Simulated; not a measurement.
The system is MnAs.

```
As Mn
1.0
     3.71000    0.00000    0.00000
    -1.85500    3.21295    0.00000
     0.00000    0.00000    5.69100
As Mn
2 2
Direct
  0.66667 0.33333 0.75000
  0.33333 0.66667 0.25000
  0.00000 0.00000 0.50000
  0.00000 0.00000 0.00000
```

Base run:

```yaml
Program: an electronic-structure code
Functional: r2SCAN
Potentials_or_basis: all-electron LAPW, scalar-relativistic
Cutoff: 254 eV
Density_cutoff: 1016 eV
Basis_error_allowed: 0.002 eV/atom
k_mesh: 8 × 8 × 5
Occupations: fermi-dirac, width 0.05 eV
Spin: collinear spin, ferromagnetic start
Starting_moments: "[0.0, 0.0, 4.0, 4.0] μB"
```

Its results: pressure 1.8 GPa; net moment 7.23 μB per cell; site moments As -0.19; Mn +3.78 μB.

Q: The run is repeated on the same cell with these changes: functional from r2SCAN to PBE. What comes out?

A: Pressure -3.5 GPa; net moment 6.28 μB per cell; site moments As -0.14; Mn +3.24 μB.

Caveats: only a ferromagnetic start was run, and an antiferromagnetic order may lie lower in energy.

Not every run made on this cell is shown here.

Wall-clock times with 4 atoms in the input: PBE band structure, 24 s; r2SCAN band structure, 36 s. They ran on 4 threads of Intel Xeon Platinum 8259CL (Skylake/Cascade Lake). This isn't a like-for-like benchmark. The hosts were shared, and the program was a development build.
